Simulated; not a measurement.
# K2S: a relaxation

The task: find the equilibrium cell of K2S.

Computed with an electronic-structure code (DFT PBE, scalar-relativistic, plane waves, PAW, unless a step's input says otherwise).

### 1 Starting point

Symmetry: Fm-3m, No. 225, cubic system. The conventional cell has a = 7.391 Å, b = 7.391 Å, c = 7.391 Å, α = 90.00°, β = 90.00°, γ = 90.00°. Around K (site symmetry -43m) lie 4 S at 3.20 Å. S (site symmetry m-3m) has 8 K at 3.20 Å as nearest neighbours.

Structure file:

```cif
data_structure
_symmetry_space_group_name_H-M 'P 1'
_symmetry_Int_Tables_number 1
_cell_length_a 5.2262
_cell_length_b 5.2262
_cell_length_c 5.2262
_cell_angle_alpha 60.000
_cell_angle_beta 60.000
_cell_angle_gamma 60.000
_cell_volume 100.94
loop_
_atom_site_label
_atom_site_type_symbol
_atom_site_fract_x
_atom_site_fract_y
_atom_site_fract_z
_atom_site_occupancy
K1 K 0.25000 0.25000 0.25000 1
K2 K 0.75000 0.75000 0.75000 1
S1 S 0.00000 0.00000 0.00000 1
```

The structure comes from the Crystallography Open Database.

(A quick probe on a coarse mesh, which set the mesh and smearing, is not shown.)

### 3 The relaxation

File input.yaml:

```yaml
crystal:
  lattice:
    - [0.0, 3.6955, 3.6955]
    - [3.6955, 0.0, 3.6955]
    - [3.6955, 3.6955, 0.0]
  atoms:
    - { symbol: K, position: [0.25, 0.25, 0.25] }
    - { symbol: K, position: [0.75, 0.75, 0.75] }
    - { symbol: S, position: [0.0, 0.0, 0.0] }
basis:
  ecutwfc: 420
kpoints:
  mp_grid: { grid: [6, 6, 6] }
hamiltonian:
  xc: pbe
scf:
  occupations: { method: gaussian, width: 0.02 }
output:
  forces: true
  stress: true
  eigenvalues: true
relax:
  adjacent_minimum: "off"
  f_tol: 0.005
  max_steps: 80
  cell: { stress_tol: 0.05 }
```

Launch:

```
$ dft run input.yaml --threads 4 --pin off --max-ram 9216MiB --backend cpu --events-out ev --progress --plain --runs-dir out
```

Before running it: what results should come out? Wanted: relaxed cell; volume; formation energy; gap on the mesh.

As calculated:

| quantity | value |
| --- | --- |
| relaxed cell (conventional) | a = 7.461 Å, b = 7.461 Å, c = 7.461 Å, α = 90.00°, β = 90.00°, γ = 90.00° |
| space group (0.01 Å) | Fm-3m (No. 225) |
| volume | 34.61 Å³/atom |
| formation energy (elements from runs with the same settings, not shown) | -1.08 eV/atom |
| gap on the mesh | 2.32 eV |

The cell grew by 2.9 % in volume on relaxing. PBE usually gives cells somewhat too large. Against the measured lattice constant a of K2S, 7.406 Å (a printed reference work, textbook), the calculated 7.461 Å is off by +0.7 %. That is the cell relaxed with PBE, without thermal expansion or zero-point motion.

The gaps are Kohn-Sham values of a semilocal functional, not quasiparticle or optical gaps. Such gaps usually fall short of the measured ones.

**Sources of the measured values.**

A printed reference work, textbook reports, for a bulk crystal of K2S: lattice constant a 7.406 Å.

Wall time of the runs with 3 atoms in the input: PBE single point, 0.41 s; PBE cell relaxation, 2 s. They ran on 4 threads of Arm Neoverse V1. The times give a sense of scale, and aren't a controlled comparison. The hosts were shared with other jobs. The program was a development build.
